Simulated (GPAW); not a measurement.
## Cl: relaxation of cell and atoms with PBE+D3(BJ)

Crystal: Cl.

```
Cl
1.0
     3.14500   -2.25000    0.00000
     3.14500    2.25000    0.00000
     0.00000    0.00000    8.21000
Cl
4
Direct
  0.37000 0.63000 0.40000
  0.13000 0.87000 0.90000
  0.63000 0.37000 0.60000
  0.87000 0.13000 0.10000
```

| Quantity | Value |
| --- | --- |
| Program | GPAW 26.7.0 |
| Task | relaxation of cell and atoms |
| Functional | PBE |
| Dispersion | D3(BJ) |
| Potentials or basis | GPAW PAW data sets (gpaw-data 1.2.1) |
| Cutoff | 600 eV |
| Basis | pw |
| k mesh | 5 × 5 × 3 |
| Occupations | fermi-dirac, width 0.05 eV |
| Spin | no spin polarisation |
| Maxiter | 150 |
| Optimizer | BFGS |
| Fmax | 0.05 eV/Å |
| Max steps | 40 |

| Quantity | Value |
| --- | --- |
| Relaxed volume | 26.27 Å³/atom |
| Relaxed cell | a = 3.821 Å, b = 3.821 Å, c = 7.855 Å, α = 90.00°, β = 90.00°, γ = 66.35° |
| Space group after relaxing (to 0.05 Å) | Cmce (No. 64) |
| Energy gained by relaxing | 11.5 meV/atom |
| Ionic steps | 14 |
| Pressure after relaxing | 0.1 GPa |
| Largest force after relaxing | 0.017 eV/Å |
| Band gap on the k mesh | 2.39 eV, indirect (least direct gap 2.42 eV) |
| Dispersion energy per atom | -0.170 eV |

Forces on the atoms (eV/Å):
```
Cl   0.000 -0.017 -0.001
Cl   0.000  0.014 -0.007
Cl   0.000  0.017  0.001
Cl   0.000 -0.014  0.007
```

Stress tensor (GPa, compression positive):
```
 0.23  0.00  0.00
 0.00 -0.06  0.01
 0.00  0.01  0.21
```

The path:
```tsv
step	energy change (eV)	largest force (eV/Å)	pressure (GPa)	volume (Å³)
1	0.0000	0.1460	-0.37	116.19
2	-0.0015	0.1153	-0.45	116.11
3	-0.0088	0.1724	-0.89	115.17
4	-0.0143	0.2638	-1.06	114.07
5	-0.0245	0.3564	-1.11	111.17
6	-0.0309	0.2821	-0.79	109.54
7	-0.0366	0.0632	-0.17	108.63
8	-0.0372	0.0448	-0.06	108.76
9	-0.0375	0.0529	-0.03	108.73
10	-0.0396	0.1368	0.17	108.29
11	-0.0420	0.1927	0.32	107.39
12	-0.0444	0.1783	0.40	105.88
13	-0.0456	0.0886	0.28	105.19
14	-0.0461	0.0167	0.12	105.06
```

Final structure:
```xyz
4
Lattice="3.1983 -2.0910 0.0000 3.1983 2.0910 0.0000 0.0000 0.0001 7.8551" Properties=species:S:1:pos:R:3 pbc="T T T"
Cl    3.1983    0.5529    3.0719
Cl    3.1983    1.5383    6.9997
Cl    3.1983   -0.5527    4.7832
Cl    3.1983   -1.5381    0.8553
```

Levels at points of the mesh, in eV from the valence-band top:
| k point | band 11 | band 12 | band 13 | band 14 | band 15 | band 16 | band 17 | band 18 |
| --- | --- | --- | --- | --- | --- | --- | --- | --- |
| (0.00, 0.00, 0.00) | -1.00 | -0.37 | -0.12 | -0.03 | 2.39 | 2.99 | 7.11 | 7.44 |

It took 5.4 min on 1 thread of Intel(R) Xeon(R) Platinum 8488C (Sapphire Rapids) (shared host), peak memory 0.45 GiB.

Caveat: the real-space grid changes only in steps as the cell moves; an odd mesh through Γ misses points on the zone boundary, where band edges often lie. As with any semilocal functional, this PBE gap is likely too small.
